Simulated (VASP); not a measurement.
# BaO2 (I4/mmm) in VASP: settings compared

The runs below take BaO2 through relaxation of cell and atoms, with PBE, LDA.

Everything below comes from runs of VASP 6.6.1. Logs are shortened: lines on timing, memory, paths and dates and some standing lists are left out, and cuts for length are marked.

## (1) The structure

The structure is tetragonal, space group I4/mmm (No. 139). The conventional cell has a = 3.802 Å, b = 3.802 Å, c = 6.779 Å, α = 90.00°, β = 90.00°, γ = 90.00°. Ba (site symmetry 4/mmm) is surrounded by 10 O at 2.65 to 2.79 Å. O (site symmetry 4mm) has 1 O at 1.48 Å as nearest neighbours.

## (2) Relaxation of cell and atoms, PBE

File INCAR:

```
SYSTEM = BaO2
PREC     = Accurate       ! precision mode
ENCUT    = 600            ! plane-wave cutoff, eV
EDIFF    = 1E-7           ! SCF threshold, eV
ISMEAR   = -1             ! smearing method
SIGMA    = 0.05           ! smearing width, eV
LREAL    = .FALSE.        ! projectors in reciprocal space
LASPH    = .TRUE.         ! aspherical terms in the spheres
NELM     = 100            ! most SCF steps
ALGO     = Normal         ! electronic algorithm
ISIF     = 3              ! what is computed and relaxed
LWAVE    = .FALSE.        ! write WAVECAR
LCHARG   = .FALSE.        ! write CHGCAR
GGA      = PE             ! functional
IBRION   = 2              ! ionic algorithm
NSW      = 60             ! ionic steps
EDIFFG   = -0.02          ! ionic threshold
```

File KPOINTS:

```
Automatic mesh
0
G
  10 10 10
  0 0 0
```

File POSCAR:

```
BaO2
1.0
   -1.9008000000      1.9008000000      3.3893000000
    1.9008000000     -1.9008000000      3.3893000000
    1.9008000000      1.9008000000     -3.3893000000
Ba O
1 2
Direct
    0.0000000000      0.0000000000      0.0000000000
    0.6093000000      0.6093000000      0.0000000000
    0.3907000000      0.3907000000      0.0000000000
```

Potentials or basis: VASP PAW PBE potentials, release 64 (Ba_sv, O).

Started as:

```console
$ cat potpaw_PBE.64/Ba_sv/POTCAR potpaw_PBE.64/O/POTCAR > POTCAR
$ mpirun -np 1 vasp_std > vasp.out
```

OUTCAR:

```text
SYSTEM = BaO2
   PREC = Accurate
   ENCUT = 600
   EDIFF = 1E-7
   ISMEAR = -1
   LREAL = .FALSE.
   LASPH = .TRUE.
   NELM = 100
   ISIF = 3
   GGA = PE
   IBRION = 2
   NSW = 60
   EDIFFG = -0.02

 ion  position               nearest neighbor table
   1  0.000  0.000  0.000-   2 2.65   3 2.65   2 2.79   2 2.79   2 2.79   3 2.79   3 2.79   3 2.79
                             2 2.79   3 2.79
   2  0.609  0.609  0.000-   3 1.48   1 2.65   1 2.79   1 2.79   1 2.79   1 2.79
   3  0.391  0.391  0.000-   2 1.48   1 2.65   1 2.79   1 2.79   1 2.79   1 2.79

  LATTYP: Found a body centered tetragonal cell.
 ALAT       =     3.8016000000
 C/A-ratio  =     1.7830913300

  Lattice vectors:

 A1 = (  -1.9008000000,   1.9008000000,   3.3893000000)
 A2 = (   1.9008000000,  -1.9008000000,   3.3893000000)
 A3 = (   1.9008000000,   1.9008000000,  -3.3893000000)

Analysis of symmetry for initial positions (statically):
=====================================================================
 Subroutine PRICEL returns:
 Original cell was already a primitive cell.

 Routine SETGRP: Setting up the symmetry group for a
 body centered tetragonal supercell.

 Subroutine GETGRP returns: Found 16 space group operations
 (whereof 16 operations were pure point group operations)
 out of a pool of 16 trial point group operations.

The static configuration has the point symmetry D_4h.

Analysis of symmetry for dynamics (positions and initial velocities):
=====================================================================
 Subroutine PRICEL returns:
 Original cell was already a primitive cell.

 Routine SETGRP: Setting up the symmetry group for a
 body centered tetragonal supercell.

 Subroutine GETGRP returns: Found 16 space group operations
 (whereof 16 operations were pure point group operations)
 out of a pool of 16 trial point group operations.

The dynamic configuration has the point symmetry D_4h.

 Subroutine INISYM returns: Found 16 space group operations
 (whereof 16 operations are pure point group operations),
 and found     1 'primitive' translations

----------------------------------------------------------------------------------------

                                     Primitive cell

  volume of cell :      48.9827

  direct lattice vectors                    reciprocal lattice vectors
    -1.900800000  1.900800000  3.389300000     0.000000000  0.263047138  0.147523087
     1.900800000 -1.900800000  3.389300000     0.263047138  0.000000000  0.147523087
     1.900800000  1.900800000 -3.389300000     0.263047138  0.263047138  0.000000000

  length of vectors
     4.325902885  4.325902885  4.325902885     0.301590547  0.301590547  0.372004830

  position of ions in fractional coordinates (direct lattice)
     0.000000000  0.000000000  0.000000000
     0.609300000  0.609300000  0.000000000
     0.390700000  0.390700000  0.000000000

  ion indices of the primitive-cell ions
   primitive index   ion index
                 1           1
                 2           2
                 3           3

----------------------------------------------------------------------------------------

 KPOINTS: Automatic mesh

Automatic generation of k-mesh.
 Grid dimensions read from file:
 generate k-points for:   10   10   10

 Generating k-lattice:

  Cartesian coordinates                     Fractional coordinates (reciprocal lattice)
     0.000000000  0.026304714  0.014752309     0.100000000  0.000000000 -0.000000000
     0.026304714  0.000000000  0.014752309     0.000000000  0.100000000 -0.000000000
     0.026304714  0.026304714  0.000000000     0.000000000  0.000000000  0.100000000

  Length of vectors
     0.030159055  0.030159055  0.037200483

  Shift w.r.t. Gamma in fractional coordinates (k-lattice)
     0.000000000  0.000000000  0.000000000

 Subroutine IBZKPT returns following result:
 ===========================================

 Found    102 irreducible k-points:

 Following reciprocal coordinates:
            Coordinates               Weight
  0.000000  0.000000  0.000000      1.000000
  0.100000  0.000000  0.000000      8.000000
  0.200000  0.000000  0.000000      8.000000
  0.300000  0.000000 -0.000000      8.000000
  0.400000 -0.000000  0.000000      8.000000
  0.500000  0.000000  0.000000      4.000000
[... 16 lines left out ...]
  0.300000  0.300000 -0.000000      8.000000
  0.400000  0.300000 -0.000000     16.000000
 [... further k-points ...]
   k-points           NKPTS =    102   k-points in BZ     NKDIM =    102   number of bands    NBANDS=     15
   number of dos      NEDOS =    301   number of ions     NIONS =      3
   total plane-waves  NPLWV =  46656
   dimension x,y,z NGX =    36 NGY =   36 NGZ =   36
   dimension x,y,z NGXF=    72 NGYF=   72 NGZF=   72
   ions per type =               1   2
   NGX,Y,Z   is equivalent  to a cutoff of  13.83, 13.83, 13.83 a.u.
   NGXF,Y,Z  is equivalent  to a cutoff of  27.67, 27.67, 27.67 a.u.
 SYSTEM =  BaO2
   PREC   = accura    normal or accurate (medium, high low for compatibility)
   ISTART =      0    job   : 0-new  1-cont  2-samecut
   ICHARG =      2    charge: 1-file 2-atom 10-const
   ISPIN  =      1    spin polarized calculation?
   LNONCOLLINEAR =      F non collinear calculations
   LSORBIT =      F    spin-orbit coupling
   LASPH  =      T    aspherical Exc in radial PAW
   ENCUT  =  600.0 eV  44.10 Ry    6.64 a.u.   8.64  8.64  8.64*2*pi/ulx,y,z
   NELM   =    100;   NELMIN=  2; NELMDL= -5     # of ELM steps
   EDIFF  = 0.1E-06   stopping-criterion for ELM
   LREAL  =      F    real-space projection
   EDIFFG = -.2E-01   stopping-criterion for IOM
   NSW    =     60    number of steps for IOM
   IBRION =      2    ionic relax: 0-MD 1-quasi-New 2-CG
   NFREE  =      1    steps in history (QN), initial steepest desc. (CG)
   ISIF   =      3    stress and relaxation
   ISYM   =      2    0-nonsym 1-usesym 2-fastsym
   POTIM  = 0.5000    time-step for ionic-motion
   TEBEG  =    0.0;   TEEND  =   0.0 temperature during run
   PSTRESS=    0.0 pullay stress
   NELECT =      22.0000    total number of electrons
   NUPDOWN=      -1.0000    fix difference up-down
   EMIN   =  10.00;   EMAX   =-10.00  energy-range for DOS
   EFERMI =   0.00;   METHOD = LEGACY
   ISMEAR =    -1;   SIGMA  =   0.05  broadening in eV -4-tet -1-fermi 0-gaus
   EFERMI_NEDOS =   21; number of points for ismear=-14 and -15
   IALGO  =     38    algorithm
   IMIX   =      4    mixing-type and parameters
     AMIX     =   0.40;   BMIX     =  1.00
     AMIX_MAG =   1.60;   BMIX_MAG =  1.00
  volume/ion in A,a.u.               =      16.33       110.18
  Fermi-wavevector in a.u.,A,eV,Ry     =   1.253723  2.369192 21.385913  1.571820
  Thomas-Fermi vector in A             =   2.387562
   LORBIT       =      0    0 simple, 1 ext, 2 COOP (PROOUT), +10 PAW based schemes
   GGA     = PE    functional components
   LHFCALC =     F    Hartree Fock is set to
   AEXX    =    0.0000 exact exchange contribution
   IVDW    =     0    specifies the selected vdW correction
   LEPSILON=     F    determine dielectric tensor
   LRPA    =     F    only Hartree local field effects (RPA)
 conjugate gradient relaxation of ions
 non-spin polarized calculation
  energy-cutoff  :      600.00
  volume of cell :       48.98
 maximum number of plane-waves:      1661
   NGX = 17   NGY = 17   NGZ = 17

--------------------------------------- Ionic step        1  -------------------------------------------

 number of electron      21.9999998 magnetization

 Free energy of the ion-electron system (eV)
  ---------------------------------------------------
  ext. energy  EPLUGINS =         0.00000000
  ---------------------------------------------------
  free energy    TOTEN  =       -17.33055600 eV

  energy without entropy =      -17.33055600  energy(sigma->0) =      -17.33055600

------------------------ aborting loop because EDIFF is reached ----------------------------------------

  FORCE on cell =-STRESS in cart. coord.  units (eV):
  Direction    XX          YY          ZZ          XY          YZ          ZX
  --------------------------------------------------------------------------------------
  -------------------------------------------------------------------------------------
  Total        1.3254113      1.3254113      1.9435430      0.0000000      0.0000000      0.0000000
  in kB       43.3529250     43.3529250     63.5714158      0.0000000      0.0000000      0.0000000
  external PRESSURE =      50.0924219 kB  Pullay stress =       0.0000000 kB
[... 92 lines left out ...]
  FREE ENERGIE OF THE ION-ELECTRON SYSTEM (eV)
  ---------------------------------------------------
  free  energy   TOTEN  =       -17.3646100323 eV

  energy  without entropy=      -17.3646100323  energy(sigma->0) =      -17.36461003

[... ionic steps 4 to 7 ...]

--------------------------------------- Ionic step        8  -------------------------------------------

 number of electron      22.0000000 magnetization

------------------------ aborting loop because EDIFF is reached ----------------------------------------

  FORCE on cell =-STRESS in cart. coord.  units (eV):
  Direction    XX          YY          ZZ          XY          YZ          ZX
  --------------------------------------------------------------------------------------
  -------------------------------------------------------------------------------------
  Total       -0.0229799     -0.0229799     -0.0450812      0.0000000     -0.0000000      0.0000000
  in kB       -0.7063035     -0.7063035     -1.3856049      0.0000000     -0.0000000      0.0000000
  external PRESSURE =      -0.9327373 kB  Pullay stress =       0.0000000 kB
[... 59 lines left out ...]
  energy  without entropy=      -17.3754238551  energy(sigma->0) =      -17.37542386

--------------------------------------- Ionic step       10  -------------------------------------------

 number of electron      22.0000000 magnetization

 Free energy of the ion-electron system (eV)
  ---------------------------------------------------
  ext. energy  EPLUGINS =         0.00000000
  ---------------------------------------------------
  free energy    TOTEN  =       -17.37549541 eV

  energy without entropy =      -17.37549541  energy(sigma->0) =      -17.37549541

 E-fermi :   3.3220     XC(G=0):  -9.6845

 val. band max:        2.1812378981   @ k =   0.5000   0.5000   0.5000
 cond. band min:       4.4287030890   @ k =   0.5000   0.5000   0.5000
 fundamental gap:      2.2474651909
 Fermi energy:         3.3219710025

 k-point     1 :       0.0000    0.0000    0.0000
  band No.  band energies     occupation
      1     -24.2550      2.00000
      2     -18.2232      2.00000
      3     -12.1412      2.00000
      4      -9.0761      2.00000
      5      -9.0255      2.00000
      6      -9.0255      2.00000
      7      -3.8530      2.00000
      8      -1.1690      2.00000
      9      -1.1690      2.00000
     10       1.1499      2.00000
     11       1.1499      2.00000
     12       5.4597      0.00000
     13       6.6108      0.00000
     14       7.0099      0.00000
     15       8.9224      0.00000
[... 397 lines left out ...]
 k-point    24 :       0.4000    0.3000   -0.0000
  band No.  band energies     occupation
      1     -23.9944      2.00000
      2     -18.4478      2.00000
      3     -12.4263      2.00000
      4      -9.8408      2.00000
      5      -9.4411      2.00000
      6      -9.1206      2.00000
      7      -2.8717      2.00000
      8      -1.6855      2.00000
      9      -1.2025      2.00000
     10       1.0608      2.00000
     11       1.7044      2.00000
     12       5.7388      0.00000
     13       7.8906      0.00000
     14       8.6708      0.00000
     15       9.2769      0.00000

 [... further k-points ...]
[... 5 lines left out ...]
  --------------------------------------------------------------------------------------
  -------------------------------------------------------------------------------------
  Total       -0.0093636     -0.0093636     -0.0037773      0.0000000     -0.0000000      0.0000000
  in kB       -0.2879479     -0.2879479     -0.1161590      0.0000000     -0.0000000      0.0000000
  external PRESSURE =      -0.2306849 kB  Pullay stress =       0.0000000 kB
[... 18 lines left out ...]
  FREE ENERGIE OF THE ION-ELECTRON SYSTEM (eV)
  ---------------------------------------------------
  free  energy   TOTEN  =       -17.3754954063 eV

  energy  without entropy=      -17.3754954063  energy(sigma->0) =      -17.37549541

 reached required accuracy - stopping structural energy minimisation
```

Wall time 14 min (1 thread of Intel Xeon Platinum 8259CL at 2.50GHz (Skylake/Cascade Lake), shared host); peak memory 0.27 GiB.

What came out:

| Quantity | Value |
| --- | --- |
| Free energy | -17.3755 eV |
| Relaxed volume | 17.37 Å³/atom |
| Relaxed cell | a = 4.431 Å, b = 4.431 Å, c = 4.431 Å, α = 128.30°, β = 128.30°, γ = 76.15° |
| Space group after relaxing (to 0.05 Å) | I4/mmm (No. 139) |
| Energy gained by relaxing | 15.0 meV/atom |
| Ionic steps | 10 |
| Pressure after relaxing | 0.0 GPa |
| Largest force after relaxing | 0.004 eV/Å |
| Band gap on the k mesh | 2.25 eV, direct |

Forces on the atoms (eV/Å):
```
Ba   0.000  0.000  0.000
O    0.000  0.000  0.004
O    0.000  0.000 -0.004
```

The path:
| step | energy change (eV) | largest force (eV/Å) | pressure (GPa) | volume (Å³) |
| --- | --- | --- | --- | --- |
| 1 | 0.0000 | 0.2718 | 5.01 | 48.98 |
| 2 | -0.0161 | 1.0165 | -1.98 | 52.69 |
| 3 | -0.0341 | 0.5241 | 0.71 | 51.06 |
| 4 | -0.0418 | 0.2240 | -0.29 | 52.46 |
| 5 | -0.0439 | 0.0225 | -0.01 | 52.02 |
| 6 | -0.0445 | 0.0223 | -0.03 | 52.06 |
| 7 | -0.0449 | 0.0219 | -0.09 | 52.14 |
| 8 | -0.0449 | 0.0214 | -0.09 | 52.13 |
| 9 | -0.0449 | 0.0559 | 0.11 | 52.05 |
| 10 | -0.0449 | 0.0040 | -0.02 | 52.10 |

Final structure:
```yaml
crystal:
  lattice:
    - [-1.93229, 1.93229, 3.48848]
    - [1.93229, -1.93229, 3.48848]
    - [1.93229, 1.93229, -3.48848]
  atoms:
    - { symbol: Ba, position: [0.00000, 0.00000, 0.00000] }
    - { symbol: O, position: [0.60770, 0.60770, 0.00000] }
    - { symbol: O, position: [0.39230, 0.39230, 0.00000] }
```

Levels at points of the mesh, in eV from the valence-band top:
| k point | band 9 | band 10 | band 11 | band 12 | band 13 | band 14 |
| --- | --- | --- | --- | --- | --- | --- |
| (0.00, 0.00, 0.00) | -3.35 | -1.03 | -1.03 | 3.28 | 4.43 | 4.83 |
| (0.50, 0.00, 0.00) | -4.35 | -0.42 | -0.28 | 2.93 | 4.86 | 5.80 |
| (0.50, 0.50, 0.00) | -3.07 | -2.06 | -0.25 | 4.55 | 6.07 | 6.30 |
| (0.50, 0.50, 0.50) | -3.39 | 0.00 | 0.00 | 2.25 | 4.00 | 5.61 |

Caveat: spin-orbit coupling is left out, which moves the levels of the heavy elements. A k mesh can miss the band edges.

## (3) Relaxation of cell and atoms, LDA

File INCAR:

```
SYSTEM = BaO2
PREC = Accurate
ENCUT = 600
EDIFF = 1E-6
ISMEAR = -1
SIGMA = 0.05
LREAL = .FALSE.
LASPH = .TRUE.
NELM = 80
ALGO = Fast
ISIF = 3
LWAVE = .FALSE.
LCHARG = .FALSE.
IBRION = 2
NSW = 60
EDIFFG = -0.01
```

KPOINTS is that of step 2.

POSCAR is that of step 2.

Potentials or basis: VASP PAW LDA potentials, release 64 (Ba_sv, O).

Started as:

```console
$ cat potpaw_LDA.64/Ba_sv/POTCAR potpaw_LDA.64/O/POTCAR > POTCAR
$ mpirun -np 1 vasp_std > vasp.out
```

Run time: 11 min. Hardware: 1 thread of Intel Xeon Platinum 8259CL at 2.50GHz (Skylake/Cascade Lake), shared host; peak memory 0.24 GiB.

Results (log left out):

* Free energy: -19.4861 eV
* Relaxed volume: 15.84 Å³/atom
* Relaxed cell: a = 4.282 Å, b = 4.282 Å, c = 4.282 Å, α = 127.87°, β = 127.87°, γ = 76.84°
* Space group after relaxing (to 0.05 Å): I4/mmm (No. 139)
* Energy gained by relaxing: 4.4 meV/atom
* Ionic steps: 9
* Pressure after relaxing: 0.1 GPa
* Largest force after relaxing: 0.009 eV/Å
* Band gap on the k mesh: 1.87 eV, direct

Forces on the atoms (eV/Å):
```
Ba   0.000  0.000  0.000
O    0.000  0.000  0.009
O    0.000  0.000 -0.009
```

Stress tensor (GPa, compression positive):
```
0.08 0.00 0.00
0.00 0.08 0.00
0.00 0.00 0.00
```

Step by step:
| step | energy change (eV) | largest force (eV/Å) | pressure (GPa) | volume (Å³) |
| --- | --- | --- | --- | --- |
| 1 | 0.0000 | 0.2911 | -2.86 | 48.98 |
| 2 | 0.0074 | 1.0447 | 2.43 | 46.95 |
| 3 | -0.0104 | 0.2467 | -0.69 | 48.08 |
| 4 | -0.0126 | 0.1108 | 0.30 | 47.31 |
| 5 | -0.0133 | 0.0018 | -0.03 | 47.55 |
| 6 | -0.0133 | 0.0029 | -0.03 | 47.54 |
| 7 | -0.0133 | 0.0143 | 0.08 | 47.50 |
| 8 | -0.0133 | 0.0111 | 0.06 | 47.51 |
| 9 | -0.0133 | 0.0090 | 0.05 | 47.52 |

Final structure:
```
Ba O
1.0
    -1.88167    1.88167    3.35497
     1.88167   -1.88167    3.35497
     1.88167    1.88167   -3.35497
Ba O
1 2
Direct
  0.00000 0.00000 0.00000
  0.60926 0.60926 0.00000
  0.39074 0.39074 0.00000
```

Levels at points of the mesh, in eV from the valence-band top:
```tsv
k point	band 9	band 10	band 11	band 12	band 13	band 14
(0.00, 0.00, 0.00)	-3.60	-1.27	-1.27	3.10	4.58	5.25
(0.50, 0.00, 0.00)	-4.84	-0.47	-0.35	3.11	4.91	5.99
(0.50, 0.50, 0.00)	-3.17	-2.49	-0.27	4.96	6.42	6.66
(0.50, 0.50, 0.50)	-3.55	0.00	0.00	1.87	4.47	5.94
```

Caveat: spin-orbit coupling is left out, which moves the levels of the heavy elements.
